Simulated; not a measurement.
# Zr2CN (R-3m): further runs

Runs on Zr2CN. Level: r2SCAN. Tasks: single point, equation of state.

Everything below comes from runs of the program. Logs are shortened: lines on timing, memory, paths and dates and some standing lists are left out, and cuts for length are marked.

### 1 The crystal as given

The structure is trigonal, space group R-3m (No. 166). Conventional cell: a = 3.290 Å, b = 3.290 Å, c = 16.118 Å, α = 90.00°, β = 90.00°, γ = 120.00°. Zr (site symmetry 3m) has 3 C at 2.32 Å and 3 N at 2.34 Å as nearest neighbours. Around N (site symmetry -3m) lie 6 Zr at 2.34 Å. Around C (site symmetry -3m) lie 6 Zr at 2.32 Å.

The cell comes from a database or a generator and needn't be the stable form of this composition.

### 2 Single point, r2SCAN, 11.83 Å³/atom (volume scaled by 0.94)

Contents of input.yaml:

```yaml
crystal:
  lattice:
    - [1.611402298, 0.9303435505, 5.2629422449]
    - [-1.611402298, 0.9303435505, 5.2629422449]
    - [0.0, -1.860687101, 5.2629422449]
  atoms:
    - { symbol: Zr, position: [0.25093274, 0.25093274, 0.25093274] }
    - { symbol: Zr, position: [0.74906726, 0.74906726, 0.74906726] }
    - { symbol: "N", position: [0.5, 0.5, 0.5] }
    - { symbol: C, position: [0.0, 0.0, 0.0] }
hamiltonian:
  xc: r2scan
  pseudopotentials: { kind: paw }
kpoints:
  mp_grid: { grid: [9, 9, 9] }
scf:
  occupations: { method: fermi_dirac, width: 0.05 }
output:
  forces: true
  stress: true
  eigenvalues: true
```

Potentials or basis: built-in PAW.

On the command line:

```sh
dft run input.yaml --threads 2 --pin off --max-ram 5632MiB --backend cpu --events-out ev --progress --plain --runs-dir out
```

The program printed:

```text
Warning: RAYON_NUM_THREADS=2 ignored (pool sized by the plan → 2); use --threads N
basis.fft_grid_basis auto: the FFT boxes are laid along the combinations [[1, 0, -1], [0, 1, -1], [0, 0, 1]] of the cell's own vectors, 3.223, 3.223 and 5.582 Å long. The dense box has 24×24×45 points. Along the cell's own vectors, as sized, it would have 45×45×45, 3.52 times as many. Of the 12 symmetry operations that the crystal satisfies within crystal.symmetry.tolerance (time reversal apart; of a slab, those that keep its plane) the dense box along the cell's own vectors carries 12, and the one as laid loses 8 of those. basis.fft_grid_basis: typed keeps the cell's own vectors: state it where this run's energies or levels are differenced outside the engine with another run's, or held beside a run that keeps those vectors.
Engine: dft, x86_64-unknown-linux-gnu
Pseudopotentials: kind: paw
Pseudopotential: Zr, paw, valence charge 12, recommended cutoff 500 eV (meta_gga), Zr.paw
Pseudopotential: N, paw, valence charge 5, recommended cutoff 500 eV (meta_gga), N.paw
Pseudopotential: C, paw, valence charge 4, recommended cutoff 500 eV (meta_gga), C.paw
Functional definition: r2SCAN
  parameter k0 = 0.174
  parameter k1 = 0.065
  parameter a1 = 4.9479
  exchange = r2scan_x(k0 = k0, k1 = k1, a1 = a1)
  correlation = r2scan_c
Crystal: 4 atoms, lattice volume = 47.340 Å³
Basis set: ecut = 500 eV, 1219 PW (Γ), FFT grids on a1−a3, a2−a3, a3, exchange–correlation on 96×96×180 points (64 copies of the dense FFT grid, shifted against one another)
Bands: 21, of which v1, the nominal top of the filled ones, is band 17 counted from 1 (16 counted from 0)
Symmetry: 12 space group operations
Space group: R-3m (ITA 166), of the structure as read, at distance tolerance 3.6e-5 Å
k-points: 85 of 729
Non-local potential: Zr, projectors of the file, l = 0: 3, l = 1: 2, l = 2: 2, l = 3: 2
Non-local potential: N, projectors of the file, l = 0: 2, l = 1: 2, l = 2: 1
Non-local potential: C, projectors of the file, l = 0: 2, l = 1: 2, l = 2: 1
PAW form: soft (Blöchl's): semilocal exchange-correlation on the pseudo side does not see the compensation charge
PAW frozen core: Zr, regenerated for the run's functional (the file was generated under x = pbe(κ = 0.804, μ = 0.2195149727645171), c = pbe(β = 0.06672455060314922))
PAW frozen core: N, regenerated for the run's functional (the file was generated under x = pbe(κ = 0.804, μ = 0.2195149727645171), c = pbe(β = 0.06672455060314922))
PAW frozen core: C, regenerated for the run's functional (the file was generated under x = pbe(κ = 0.804, μ = 0.2195149727645171), c = pbe(β = 0.06672455060314922))
PAW one-centre angular grid: Zr, 590 points (default); XC on 160 Gauss nodes
PAW one-centre angular grid: N, 302 points (default); XC on 160 Gauss nodes
PAW one-centre angular grid: C, 302 points (default); XC on 239 of its mesh's 2573 points in the sphere
Initial density: superposition of atomic densities (neutral atoms: chi_scale 0, normalization atom), corrected by the library's trained network
Initial wavefunctions: pseudopotential atomic-orbital guess
Functional: x = r2scan, c = r2scan; τ floored in thin density (d = 2e-4 eV/Å³)
SCF iter   1: F=—  HF=-9032.368569 eV  |F-HF|=—  |Δ(HF+E_count)|=         —  Δρ=1.18e-2  dr2=9.52e-2  dr2_τ=2.91e-1  ethr=1.77e-3  ⟨swp⟩=5.6  Hψ=8192  notcnv=0
preconditioner: auto → Kerker (q_TF=auto, 2.569 Å⁻¹)  [metal: Δε(μ)=0.049 eV  Ē_g=18.220 eV  σ=0.050 eV  W_gap=0.23  n_scr=16 (ndim 8)  ℏωp=29.1 eV  f_vac=0.000  D(μ)=1.10/eV (n_scr^D=2)]
SCF iter   2: F=—  HF=-9032.500804 eV  |F-HF|=—  |Δ(HF+E_count)|=   1.32e-1  Δρ=7.35e-3  dr2=3.18e-2  dr2_τ=9.25e-4  ethr=2.89e-4  ⟨swp⟩=2.0  Hψ=3564  notcnv=0  defer=6
SCF iter   3: F=—  HF=-9032.498900 eV  |F-HF|=—  |Δ(HF+E_count)|=   1.90e-3  Δρ=2.91e-3  dr2=4.42e-3  dr2_τ=4.08e-4  ethr=9.63e-5  ⟨swp⟩=2.0  Hψ=2880  notcnv=0  defer=6
SCF iter   4: F=—  HF=-9032.498518 eV  |F-HF|=—  |Δ(HF+E_count)|=   3.82e-4  Δρ=1.61e-3  dr2=1.41e-3  dr2_τ=2.27e-4  ethr=1.34e-5  ⟨swp⟩=2.0  Hψ=2598  notcnv=0  defer=6
SCF iter   5: F=—  HF=-9032.498370 eV  |F-HF|=—  |Δ(HF+E_count)|=   1.47e-4  Δρ=8.41e-4  dr2=4.69e-4  dr2_τ=7.06e-6  ethr=4.26e-6  ⟨swp⟩=2.0  Hψ=2200  notcnv=0  defer=6
SCF iter   6: F=—  HF=-9032.498324 eV  |F-HF|=—  |Δ(HF+E_count)|=   4.63e-5  Δρ=9.10e-5  dr2=7.94e-6  dr2_τ=8.38e-7  ethr=1.42e-6  ⟨swp⟩=2.0  Hψ=2505  notcnv=0  defer=6
SCF iter   7: F=—  HF=-9032.498326 eV  |F-HF|=—  |Δ(HF+E_count)|=   1.49e-6  Δρ=3.96e-5  dr2=9.24e-7  dr2_τ=4.03e-8  ethr=2.41e-8  ⟨swp⟩=2.1  Hψ=2836  notcnv=0  defer=6
SCF iter   8: F=—  HF=-9032.498326 eV  |F-HF|=—  |Δ(HF+E_count)|=   7.17e-8  Δρ=1.39e-5  dr2=1.27e-7  dr2_τ=5.13e-9  ethr=2.80e-9  ⟨swp⟩=2.0  Hψ=2410  notcnv=0  defer=6
SCF iter   9: F=-9032.498326 eV  HF=-9032.498326 eV  |F-HF|=1.26e-9  |Δ(HF+E_count)|=   5.48e-9  Δρ=3.35e-6  dr2=6.37e-9  dr2_τ=2.11e-10  ethr=3.03e-10  ⟨swp⟩=4.4  Hψ=5664  notcnv=0
SCF 1 converged in 9 iterations: F = -9032.498326 eV  dr2 = 6.37e-9
SCF converged after 9 iterations
Free energy (F): -9032.498326 eV
Harris-Foulkes:  -9032.498326 eV  (|F-HF|=1.26e-9)
Internal energy: -9032.488719 eV  (E = F + TS)
E sigma→0 (E₀):  -9032.493522 eV
Entropy (-TS):   -0.009607 eV (-2.402 meV/atom)
Fermi energy:    17.583000 eV
--- Per-component energies (eV) ---
  E_band       = -65.695442
  E_kinetic    = 898.844003
  E_local      = -1159.260998  (includes V_loc(G=0)·N_el)
  E_nonlocal   = 225.962853
  E_hartree    = 351.367138
  E_xc         = -425.568142
  E_vxc        = -581.412964  (∫ρ·V_xc dr)
  E_paw        = -6169.971464  (= ΣΔE_a)
  E_vpaw       = -185.609028  (= ΣTr[D̂ρ^β])
  E_aug_tail   = 0.000033  (compensation charges beyond the density's cutoff)
  E_vtau       = 33.045588  (kinetic-family band-sum trace: ∫τ·v_τ [+ j·A + Jᵃ·Aᵃ] dr)
  E_ewald      = -2753.478319
  E_core_change = -0.383822  (= ΣΔE_core)
  E_smearing   = -0.009607  (= −TS)
  E_closure    = -0.000000  (closes the sum)
  Σ components = -9032.498326   (vs F -9032.498326, Δ=0.00e0)
--- Forces (eV/Å), atoms counted from 1 ---
  atom   1  Zr     0.00000000     0.00000000    -0.16689865
  atom   2  Zr     0.00000000    -0.00000000     0.16689865
  atom   3  N     -0.00000000     0.00000000     0.00000000
  atom   4  C     -0.00000000     0.00000000    -0.00000000
  max |Σ_I F_I| component: 2.78e-17 eV/Å
--- Stress (GPa, compression-positive) ---
       16.893611       0.000000       0.000000
        0.000000      16.893611      -0.000000
        0.000000      -0.000000      17.577313
  P = ⅓ Tr σ = 17.1215 GPa (171.215 kbar)
--- Band table (eV; the first three rows and the last of 85) ---
  k-point 0: bands = ["-33.1291", "-32.9681", "-11.2876", "-10.1307", "-10.1307", "-10.0344", "-10.0326", "-10.0326", "1.3127", "6.5535", "10.3484", "12.3878", "12.3878", "16.2242", "16.4506", "16.4506", "17.8220", "17.8220", "17.8261", "19.8133", "19.8133"]
  k-point 1: bands = ["-33.1120", "-32.9606", "-11.2268", "-10.2351", "-10.1616", "-10.1517", "-10.0586", "-10.0501", "1.4480", "6.4292", "10.6733", "12.5073", "12.6167", "15.0618", "15.6742", "15.8922", "17.6760", "18.5429", "18.5632", "20.2276", "20.8591"]
  k-point 2: bands = ["-33.0669", "-32.9434", "-11.0602", "-10.4941", "-10.4697", "-10.2032", "-10.1251", "-10.1019", "1.7019", "6.3363", "11.3674", "12.5863", "12.7692", "13.8190", "14.7290", "15.2112", "17.4302", "19.7498", "19.7602", "20.1911", "21.1730"]
  k-point 84: bands = ["-33.0439", "-33.0300", "-10.7376", "-10.6671", "-10.2060", "-10.1474", "-10.1166", "-10.0634", "1.7032", "6.0309", "12.2925", "12.3537", "12.9665", "13.7923", "14.5786", "14.7883", "17.8084", "19.1136", "19.2484", "20.2752", "20.3345"]
```

It took 2.4 s on 2 threads of AMD EPYC 9R45 (Zen 5), shared host; peak memory 0.64 GiB.

Results:

* Free energy: -9032.4983 eV
* Pressure: 17.1 GPa
* Largest force: 0.167 eV/Å
* Band gap on the k mesh: none (metal or under the smearing width)

Caveat: the PAW data sets come from PBE, with cores solved anew for the run's functional, which leaves a small shift of forces and pressure.

### 3 Single point, r2SCAN, 12.09 Å³/atom (volume scaled by 0.96)

input.yaml, as its differences from that of step 2:

```diff
@@ -2,5 +2,5 @@
   lattice:
-    - [1.611402298, 0.9303435505, 5.2629422449]
-    - [-1.611402298, 0.9303435505, 5.2629422449]
-    - [0.0, -1.860687101, 5.2629422449]
+    - [1.6227505754, 0.9368954815, 5.3000064396]
+    - [-1.6227505754, 0.9368954815, 5.3000064396]
+    - [0.0, -1.873790963, 5.3000064396]
   atoms:
```

Potentials or basis: built-in PAW.

On the command line:

```sh
dft run input.yaml --threads 2 --pin off --max-ram 5632MiB --backend cpu --events-out ev --progress --plain --runs-dir out
```

Run time: 2.4 s. Hardware: 2 threads of AMD EPYC 9R45 (Zen 5), shared host; peak memory 0.65 GiB.

It converged, with:

```yaml
Free_energy: -9032.5855 eV
Pressure: 10.7 GPa
Largest_force: 0.103 eV/Å
Band_gap_on_the_k_mesh: none (metal or under the smearing width)
```

Caveat: the PAW data sets come from PBE, with cores solved anew for the run's functional, which leaves a small shift of forces and pressure.

### 4 Single point, r2SCAN, 12.34 Å³/atom (volume scaled by 0.98)

input.yaml, as its differences from that of step 3:

```diff
@@ -2,5 +2,5 @@
   lattice:
-    - [1.6227505754, 0.9368954815, 5.3000064396]
-    - [-1.6227505754, 0.9368954815, 5.3000064396]
-    - [0.0, -1.873790963, 5.3000064396]
+    - [1.6339423123, 0.9433570338, 5.3365593632]
+    - [-1.6339423123, 0.9433570338, 5.3365593632]
+    - [0.0, -1.8867140677, 5.3365593632]
   atoms:
```

On the command line:

```sh
dft run input.yaml --threads 2 --pin off --max-ram 5632MiB --backend cpu --events-out ev --progress --plain --runs-dir out
```

Wall time 2.4 s (2 threads of AMD EPYC 9R45 (Zen 5), shared host); peak memory 0.65 GiB.

Results (log left out):

```
Free energy            : -9032.6346 eV
Pressure               : 5.0 GPa
Largest force          : 0.043 eV/Å
Band gap on the k mesh : none (metal or under the smearing width)
```

Caveat: the PAW data sets come from PBE, with cores solved anew for the run's functional, which leaves a small shift of forces and pressure.

### 5 Single point, r2SCAN, 12.59 Å³/atom

input.yaml, as its differences from that of step 4:

```diff
@@ -2,5 +2,5 @@
   lattice:
-    - [1.6339423123, 0.9433570338, 5.3365593632]
-    - [-1.6339423123, 0.9433570338, 5.3365593632]
-    - [0.0, -1.8867140677, 5.3365593632]
+    - [1.644982798, 0.9497312612, 5.3726182906]
+    - [-1.644982798, 0.9497312612, 5.3726182906]
+    - [0.0, -1.8994625224, 5.3726182906]
   atoms:
@@ -21 +21,5 @@
   eigenvalues: true
+  write_density: true
+  write_potential: true
+  elf: true
+  volumetric_format: npy
```

On the command line:

```sh
dft run input.yaml --threads 2 --pin off --max-ram 5632MiB --backend cpu --events-out ev --progress --plain --runs-dir out
```

Wall time 2.9 s (2 threads of AMD EPYC 9R45 (Zen 5), shared host); peak memory 0.66 GiB.

The run converged. Its results:

```
Free energy            : -9032.6492 eV
Pressure               : -0.2 GPa
Largest force          : 0.013 eV/Å
Band gap on the k mesh : none (metal or under the smearing width)
```

Caveat: the PAW data sets come from PBE, with cores solved anew for the run's functional, which leaves a small shift of forces and pressure.

### 6 Single point, r2SCAN, 12.84 Å³/atom (volume scaled by 1.02)

input.yaml, as its differences from that of step 5:

```diff
@@ -2,5 +2,5 @@
   lattice:
-    - [1.644982798, 0.9497312612, 5.3726182906]
-    - [-1.644982798, 0.9497312612, 5.3726182906]
-    - [0.0, -1.8994625224, 5.3726182906]
+    - [1.6558770413, 0.9560210555, 5.4081995811]
+    - [-1.6558770413, 0.9560210555, 5.4081995811]
+    - [0.0, -1.912042111, 5.4081995811]
   atoms:
@@ -21,5 +21 @@
   eigenvalues: true
-  write_density: true
-  write_potential: true
-  elf: true
-  volumetric_format: npy
```

Potentials or basis: built-in PAW.

On the command line:

```sh
dft run input.yaml --threads 2 --pin off --max-ram 5632MiB --backend cpu --events-out ev --progress --plain --runs-dir out
```

Run time: 2.4 s. Hardware: 2 threads of AMD EPYC 9R45 (Zen 5), shared host; peak memory 0.64 GiB.

It converged, with:

| Property | Result |
| --- | --- |
| Free energy | -9032.6328 eV |
| Pressure | -4.9 GPa |
| Largest force | 0.066 eV/Å |
| Band gap on the k mesh | none (metal or under the smearing width) |

Caveat: the PAW data sets come from PBE, with cores solved anew for the run's functional, which leaves a small shift of forces and pressure.

### 7 Single point, r2SCAN, 13.09 Å³/atom (volume scaled by 1.04)

input.yaml, as its differences from that of step 6:

```diff
@@ -2,5 +2,5 @@
   lattice:
-    - [1.6558770413, 0.9560210555, 5.4081995811]
-    - [-1.6558770413, 0.9560210555, 5.4081995811]
-    - [0.0, -1.912042111, 5.4081995811]
+    - [1.6666297909, 0.9622291584, 5.4433187443]
+    - [-1.6666297909, 0.9622291584, 5.4433187443]
+    - [0.0, -1.9244583168, 5.4433187443]
   atoms:
@@ -21 +21,5 @@
   eigenvalues: true
+  write_density: true
+  write_potential: true
+  elf: true
+  volumetric_format: npy
```

On the command line:

```sh
dft run input.yaml --threads 2 --pin off --max-ram 5632MiB --backend cpu --events-out ev --progress --plain --runs-dir out
```

Wall time 2.9 s (2 threads of AMD EPYC 9R45 (Zen 5), shared host); peak memory 0.67 GiB.

It converged, with:

* Free energy: -9032.5883 eV
* Pressure: -9.1 GPa
* Largest force: 0.116 eV/Å
* Band gap on the k mesh: none (metal or under the smearing width)

Caveat: the PAW data sets come from PBE, with cores solved anew for the run's functional, which leaves a small shift of forces and pressure.

### 8 Single point, r2SCAN, 13.35 Å³/atom (volume scaled by 1.06)

input.yaml, as its differences from that of step 7:

```diff
@@ -2,5 +2,5 @@
   lattice:
-    - [1.6666297909, 0.9622291584, 5.4433187443]
-    - [-1.6666297909, 0.9622291584, 5.4433187443]
-    - [0.0, -1.9244583168, 5.4433187443]
+    - [1.6772455535, 0.9683581718, 5.4779904991]
+    - [-1.6772455535, 0.9683581718, 5.4779904991]
+    - [0.0, -1.9367163435, 5.4779904991]
   atoms:
@@ -21,5 +21 @@
   eigenvalues: true
-  write_density: true
-  write_potential: true
-  elf: true
-  volumetric_format: npy
```

On the command line:

```sh
dft run input.yaml --threads 2 --pin off --max-ram 5632MiB --backend cpu --events-out ev --progress --plain --runs-dir out
```

It took 2.5 s on 2 threads of AMD EPYC 9R45 (Zen 5), shared host; peak memory 0.65 GiB.

Results (log left out):

| Property | Result |
| --- | --- |
| Free energy | -9032.5186 eV |
| Pressure | -13.0 GPa |
| Largest force | 0.163 eV/Å |
| Band gap on the k mesh | none (metal or under the smearing width) |

Caveat: the PAW data sets come from PBE, with cores solved anew for the run's functional, which leaves a small shift of forces and pressure.

### 9 Equation of state, r2SCAN

Potentials or basis: built-in PAW.

No new run: the results of the series are fitted here.

Results:

```yaml
Equilibrium_volume: 12.58 Å³/atom
Bulk_modulus_at_fixed_shape_and_positions: 248 GPa
Pressure_derivative_of_the_bulk_modulus: 4.1
```

Energy against volume, from the lowest point:
```csv
volume (Å³/atom),energy (meV/atom)
11.835,37.72
12.087,15.92
12.339,3.66
12.590,0.00
12.842,4.11
13.094,15.21
13.346,32.64
```

Caveat: the cell was scaled at fixed shape and fractional positions, which overstates the stiffness of a crystal with free parameters, most of all of layers and chains; the PAW data sets were made with another functional, which shifts forces and pressure a little.
